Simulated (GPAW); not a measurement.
# TaW (Cmmm) in GPAW: further runs

Aim: see how the results for TaW move with the level of theory and the settings. Levels: PBEsol, PBEsol+D3. Tasks: relaxation of cell and atoms.

All numbers are computed with GPAW 26.7.0; they aren't measurements. Logs are shortened: lines on timing, memory, paths and dates and some standing lists are left out, and cuts for length are marked. The log counts tension as positive stress, the text compression.

## (1) The crystal as given

It takes space group Cmmm (No. 65, orthorhombic). Conventional cell: a = 3.228 Å, b = 4.614 Å, c = 4.521 Å, α = 90.00°, β = 90.00°, γ = 90.00°. Around W (site symmetry mmm) lie 4 Ta at 2.78 Å and 4 W at 2.82 Å. Around Ta (site symmetry mmm) lie 4 W at 2.78 Å and 4 Ta at 2.82 Å.

The cell comes from a database or a generator and needn't be the stable form of this composition.

## (2) Relaxation of cell and atoms, PBEsol, target pressure 20 GPa, at which the enthalpy is minimised

The input, run.py:

```python
from ase import Atoms
from ase.filters import FrechetCellFilter
from ase.io import write
from ase.optimize import BFGS
from ase.units import GPa
from gpaw import GPAW, PW, setup_paths

setup_paths.insert(0, '.')

atoms = Atoms(['W', 'Ta'],
              cell=[[1.61412879, -2.3070255, 0.0],
                    [1.61412879, 2.3070255, 0.0],
                    [0.0, 0.0, 4.52139841]],
              scaled_positions=[[0.5, 0.5, 0.5],
                                [0.0, 0.0, 0.0]],
              pbc=True)

calc = GPAW(mode=PW(600),
            xc='PBEsol',
            kpts={'size': (7, 7, 5), 'gamma': True},
            occupations={'name': 'fermi-dirac', 'width': 0.05},
            nbands=26,
            convergence={'density': 1e-05, 'forces': 0.0001},
            maxiter=150,
            txt='gpaw.txt')
atoms.calc = calc
opt = BFGS(FrechetCellFilter(atoms, scalar_pressure=20 * GPa), trajectory='relax.traj', logfile='-')
done = opt.run(fmax=0.02, steps=60)
calc.write('gs.gpw')
write('result.traj', atoms)
print('Converged:', done)
print('Cell:', atoms.cell.cellpar().round(4))
print('Volume:', round(atoms.get_volume(), 4))
print(atoms.get_scaled_positions().round(5))
```

Potentials or basis: PAW data sets generated in the run's folder for this functional, pw.

Launch:

```bash
$ gpaw-setup -f PBEsol Ta W
$ OMP_NUM_THREADS=1 python run.py
```

gpaw.txt:

```text
__  _  _
 | _ |_)|_||  |
 |__||  | ||/\| - 26.7.0

Input parameters:
  mode=PW(ecut=600.0),
  convergence={'density': 1e-05, 'forces': 0.0001},
  kpts=MonkhorstPack(size=(7, 7, 5), gamma=True),
  maxiter=150,
  nbands=26,
  occupations=Occupations(name='fermi-dirac', width=0.05),
  xc=XC(name='PBEsol')

Diagonalizing LCAO Hamiltonian
Converting LCAO to pw mode

           W

       Ta

Atoms  # Å, Bohr magnetons
|   | symbol |        x |        y |        z |    initial magnetic moments |
|---|--------|----------|----------|----------|-----------------------------|
| 0 |      W | 1.614129 | 0.000000 | 2.260699 | ( 0.0000,  0.0000,  0.0000) |
| 1 |     Ta | 0.000000 | 0.000000 | 0.000000 | ( 0.0000,  0.0000,  0.0000) |

Unit cell  # Å
| periodic |        x |         y |        z |  lengths |     angles |
|----------|----------|-----------|----------|----------|------------|
|      yes | 1.614129 | -2.307025 | 0.000000 | 2.815631 |  90.000000 |
|      yes | 1.614129 |  2.307025 | 0.000000 | 2.815631 |  90.000000 |
|      yes | 0.000000 |  0.000000 | 4.521398 | 4.521398 | 110.042268 |

Number of symmetries: 8
Symmetry operations  # r_c * U_cc + t_c -> r_c
|   | kind |            matrix            |
|---|------|------------------------------|
| 0 |  E   |  1, 0, 0,  0, 1, 0,  0, 0, 1 |
| 1 |  σ   |  1, 0, 0,  0, 1, 0,  0, 0,-1 |
| 2 |  σ   |  0, 1, 0,  1, 0, 0,  0, 0, 1 |
| 3 |  C2  |  0, 1, 0,  1, 0, 0,  0, 0,-1 |
| 4 |  σ   |  0,-1, 0, -1, 0, 0,  0, 0, 1 |
| 5 |  C2  |  0,-1, 0, -1, 0, 0,  0, 0,-1 |
| 6 |  C2  | -1, 0, 0,  0,-1, 0,  0, 0, 1 |
| 7 |  i   | -1, 0, 0,  0,-1, 0,  0, 0,-1 |
[... 187 lines left out ...]
|         18 |        17.405 |     0.000 |
|         19 |        20.300 |     0.000 |
|        ... |               |           |
|         25 |        35.269 |     0.000 |

No gap
No difference between direct/indirect transitions

Stress tensor  # eV/Ang^3
|        x |        y |        z |
|----------|----------|----------|
| 0.032704 | 0.000000 | 0.000000 |
| 0.000000 | 0.031968 | 0.000000 |
| 0.000000 | 0.000000 | 0.023749 |

Forces  # eV/Ang
|        x |       y |       z |
|----------|---------|---------|
| -0.00000 | 0.00000 | 0.00000 |  # W    0
|  0.00000 | 0.00000 | 0.00000 |  # Ta   1

Interpolating wave functions to new cell

           W

       Ta

Atoms  # Å, Bohr magnetons
|   | symbol |        x |        y |        z |    initial magnetic moments |
|---|--------|----------|----------|----------|-----------------------------|
| 0 |      W | 1.583836 | 0.000000 | 2.220662 | ( 0.0000,  0.0000,  0.0000) |
| 1 |     Ta | 0.000000 | 0.000000 | 0.000000 | ( 0.0000,  0.0000,  0.0000) |

Unit cell  # Å
| periodic |        x |         y |        z |  lengths |     angles |
|----------|----------|-----------|----------|----------|------------|
|      yes | 1.583836 | -2.263929 | 0.000000 | 2.762953 |  90.000000 |
|      yes | 1.583836 |  2.263929 | 0.000000 | 2.762953 |  90.000000 |
|      yes | 0.000000 |  0.000000 | 4.441324 | 4.441324 | 110.047034 |

Number of symmetries: 8
Symmetry operations  # r_c * U_cc + t_c -> r_c
|   | kind |            matrix            |
|---|------|------------------------------|
| 0 |  E   |  1, 0, 0,  0, 1, 0,  0, 0, 1 |
| 1 |  σ   |  1, 0, 0,  0, 1, 0,  0, 0,-1 |
| 2 |  σ   |  0, 1, 0,  1, 0, 0,  0, 0, 1 |
| 3 |  C2  |  0, 1, 0,  1, 0, 0,  0, 0,-1 |
| 4 |  σ   |  0,-1, 0, -1, 0, 0,  0, 0, 1 |
| 5 |  C2  |  0,-1, 0, -1, 0, 0,  0, 0,-1 |
| 6 |  C2  | -1, 0, 0,  0,-1, 0,  0, 0, 1 |
| 7 |  i   | -1, 0, 0,  0,-1, 0,  0, 0,-1 |
[... 213 lines left out ...]
Atoms  # Å, Bohr magnetons
|   | symbol |         x |         y |         z |    initial magnetic moments |
|---|--------|-----------|-----------|-----------|-----------------------------|
| 0 |      W |  1.566286 |  0.000000 |  2.201022 | ( 0.0000,  0.0000,  0.0000) |
| 1 |     Ta | -0.000000 | -0.000000 | -0.000000 | ( 0.0000,  0.0000,  0.0000) |

Unit cell  # Å
| periodic |         x |         y |        z |  lengths |     angles |
|----------|-----------|-----------|----------|----------|------------|
|      yes |  1.566286 | -2.238129 | 0.000000 | 2.731753 |  90.000000 |
|      yes |  1.566286 |  2.238129 | 0.000000 | 2.731753 |  90.000000 |
|      yes | -0.000000 | -0.000000 | 4.402044 | 4.402044 | 110.029834 |

Number of symmetries: 8
Symmetry operations  # r_c * U_cc + t_c -> r_c
|   | kind |            matrix            |
|---|------|------------------------------|
| 0 |  E   |  1, 0, 0,  0, 1, 0,  0, 0, 1 |
| 1 |  σ   |  1, 0, 0,  0, 1, 0,  0, 0,-1 |
| 2 |  σ   |  0, 1, 0,  1, 0, 0,  0, 0, 1 |
| 3 |  C2  |  0, 1, 0,  1, 0, 0,  0, 0,-1 |
| 4 |  σ   |  0,-1, 0, -1, 0, 0,  0, 0, 1 |
| 5 |  C2  |  0,-1, 0, -1, 0, 0,  0, 0,-1 |
| 6 |  C2  | -1, 0, 0,  0,-1, 0,  0, 0, 1 |
| 7 |  i   | -1, 0, 0,  0,-1, 0,  0, 0,-1 |
[... 194 lines left out ...]
Stress tensor  # eV/Ang^3
|         x |         y |         z |
|-----------|-----------|-----------|
| -0.127324 |  0.000000 |  0.000000 |
|  0.000000 | -0.121375 |  0.000000 |
|  0.000000 |  0.000000 | -0.139074 |

Forces  # eV/Ang
|       x |       y |       z |
|---------|---------|---------|
| 0.00000 | 0.00000 | 0.00000 |  # W    0
| 0.00000 | 0.00000 | 0.00000 |  # Ta   1

Interpolating wave functions to new cell

           W

       Ta

Atoms  # Å, Bohr magnetons
|   | symbol |         x |         y |         z |    initial magnetic moments |
|---|--------|-----------|-----------|-----------|-----------------------------|
| 0 |      W |  1.566890 |  0.000000 |  2.204496 | ( 0.0000,  0.0000,  0.0000) |
| 1 |     Ta | -0.000000 | -0.000000 | -0.000000 | ( 0.0000,  0.0000,  0.0000) |
[... 628 lines left out ...]
SCF iterations
|iter     | |      energy | eigst |  dens |force |
|---------|-|-------------|-------|-------|------|
|iter:   1| |  -23.061792 | -2.29 |       |      |
|iter:   2| |  -23.061635 | -5.39 | -2.61 |      |
|iter:   3| |  -23.061040c| -4.74 | -2.65 |      |
|iter:   4| |  -23.060908c| -5.02 | -2.88 |      |
|iter:   5| |  -23.060674c| -5.72 | -2.96 |      |
|iter:   6| |  -23.060674c| -8.27c| -4.13 |      |
|iter:   7| |  -23.060675c| -8.62c| -4.43 |      |
|iter:   8| |  -23.060675c| -9.47c| -5.57c|      |
|iter:   9| |  -23.060675c|-10.28c| -6.09c|-28.69c|

Converged in 9 steps
Energy contributions relative to reference atoms: (reference = -862688.911483)

Energy contributions:
  Kinetic:          33.335120
  Coulomb:         -31.901191
  Zero:             -0.310252
  External:          0.000000
  Xc:              -24.178769
  Entropy:          -0.011164
  Spinorbit:         0.000000
  ----------------------------
  Free energy:     -23.066257
  Extrapolated:    -23.060675
[... 274 lines left out ...]
Forces  # eV/Ang
|        x |       y |       z |
|----------|---------|---------|
| -0.00000 | 0.00000 | 0.00000 |  # W    0
|  0.00000 | 0.00000 | 0.00000 |  # Ta   1

# Writing to gs.gpw (mode='')
```

stdout:

```text
Step          Energy          fmax
BFGS:    0      -18.973934        2.652395
BFGS:    1      -19.171910        1.021853
BFGS:    2      -19.200072        0.219801
BFGS:    3      -19.200692        0.140101
BFGS:    4      -19.201837        0.115756
BFGS:    5      -19.202275        0.062418
BFGS:    6      -19.202344        0.018450
Converged: True
Cell: [  2.7194   2.7194   4.4423  90.      90.     109.7252]
Volume: 30.9228
[[0.5 0.5 0.5]
 [0.  0.  0. ]]
```

It took 1.9 min on 1 thread of Arm Neoverse V2, shared host; peak memory 0.26 GiB.

What came out:

```yaml
Free_energy: -23.0624 eV
Relaxed_volume: 15.46 Å³/atom
Relaxed_cell: a = 2.719 Å, b = 2.719 Å, c = 4.442 Å, α = 90.00°, β = 90.00°, γ = 109.73°
Space_group_after_relaxing_to_0.05_Å: Cmmm (No. 65)
Energy_change_on_relaxing_the_enthalpy_is_what_falls: +57.4 meV/atom
Ionic_steps: 7
Pressure_after_relaxing: 19.9 GPa
Band_gap_on_the_k_mesh: none (metal or under the smearing width)
```

Step by step:
```tsv
step	energy change (eV)	largest force (eV/Å)	pressure (GPa)	volume (Å³)
1	0.0000	0.0000	-4.72	33.67
2	0.0301	0.0000	10.59	31.85
3	0.1250	0.0000	20.71	30.86
4	0.1177	0.0000	20.09	30.92
5	0.1093	0.0000	19.40	30.97
6	0.1111	0.0000	19.57	30.95
7	0.1148	0.0000	19.90	30.92
```

Final structure:
```
CELL_PARAMETERS angstrom
1.56510 -2.22383 0.00000
1.56510 2.22383 0.00000
0.00000 0.00000 4.44227
ATOMIC_POSITIONS crystal
W 0.50000 0.50000 0.50000
Ta 0.00000 0.00000 0.00000
```

Caveat: the real-space grid changes only in steps as the cell moves.

(Part 1 of 2 ends here.)
